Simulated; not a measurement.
What does the program print for the nuclei with this input?

The cell is a computed structure from the Materials Project (it need not be an observed phase).

```yaml
crystal:
  lattice:
    - [8.48625387, 0.0, 0.0]
    - [0.0, 9.94369885, 0.0]
    - [0.0, 0.0, 6.87425072]
  atoms:
    - { symbol: Sb, position: [0.49378261, 0.25, 0.4790739] }
    - { symbol: Sb, position: [0.00621739, 0.75, 0.9790739] }
    - { symbol: Sb, position: [0.50621739, 0.75, 0.5209261] }
    - { symbol: Sb, position: [0.99378261, 0.25, 0.0209261] }
    - { symbol: Br, position: [0.32013263, 0.93403469, 0.63947152] }
    - { symbol: Br, position: [0.07685878, 0.25, 0.66709426] }
    - { symbol: Br, position: [0.17986737, 0.06596531, 0.13947152] }
    - { symbol: Br, position: [0.17986737, 0.43403469, 0.13947152] }
    - { symbol: Br, position: [0.42314122, 0.75, 0.16709426] }
    - { symbol: Br, position: [0.92314122, 0.75, 0.33290574] }
    - { symbol: Br, position: [0.67986737, 0.06596531, 0.36052848] }
    - { symbol: Br, position: [0.82013263, 0.93403469, 0.86052848] }
    - { symbol: Br, position: [0.67986737, 0.43403469, 0.36052848] }
    - { symbol: Br, position: [0.82013263, 0.56596531, 0.86052848] }
    - { symbol: Br, position: [0.32013263, 0.56596531, 0.63947152] }
    - { symbol: Br, position: [0.57685878, 0.25, 0.83290574] }
kpoints:
  mp_grid: { grid: [4, 3, 4] }
scf:
  occupations: { method: fermi_dirac, width: 0.02 }
hamiltonian:
  xc: pbe
  pseudopotentials: { kind: paw }
output:
  forces: true
  stress: true
  populations: true
  efg:
    quadrupole_moments_barn: { Sb: -0.543, Br: 0.2579 }
    contact_densities: true
```

```sh
dft run input.yaml --threads 1 --pin off --max-ram 2560MiB --backend cpu --events-out ev --progress --plain --runs-dir out
```

Of the output, the block on the nuclei alone is shown; the set-up, the SCF iterations, energies, forces and stress are cut. One atom of each set with nearly equal values is shown.

```
--- PAW observables at the nuclei: V_zz in 10²¹ V/m², potentials from the cell's mean, atoms counted from 1 ---
  atom   1  Sb V_zz =   -19.866059   η = 0.1756   by run symmetry: allowed   C_q = +260.8350 MHz
            electrostatic potential = -8401.594648 V   contact ρ = 1350170.758781 e/Å³
  atom   5  Br V_zz =   +44.506779   η = 0.1640   by run symmetry: allowed   C_q = +277.5440 MHz
            electrostatic potential = -4905.097216 V   contact ρ = 293248.152821 e/Å³
  atom   6  Br V_zz =   +46.823509   η = 0.0361   by run symmetry: allowed   C_q = +291.9911 MHz
            electrostatic potential = -4905.139539 V   contact ρ = 293247.492142 e/Å³
```

The run took 1.7 min of wall time (1.7 min of CPU time) and 1.1 GiB at its peak, on 1 thread of Arm Neoverse V1 (aarch64; 8 cores open to the job, memory cap 2.5 GiB, no GPU), a shared host with a load of 0.3 a core.

The largest force is 0.3 eV/Å, so the atoms aren't at the calculated equilibrium and relaxing them would move these values. Without spin–orbit coupling (the program notes it for Sb) the gradients can shift by some per cent, and by up to a factor of two, as the program warns. With these PAW files V_zz is typically within 2 to 3 % of all-electron values, but misses above 10 % occur on Sb.
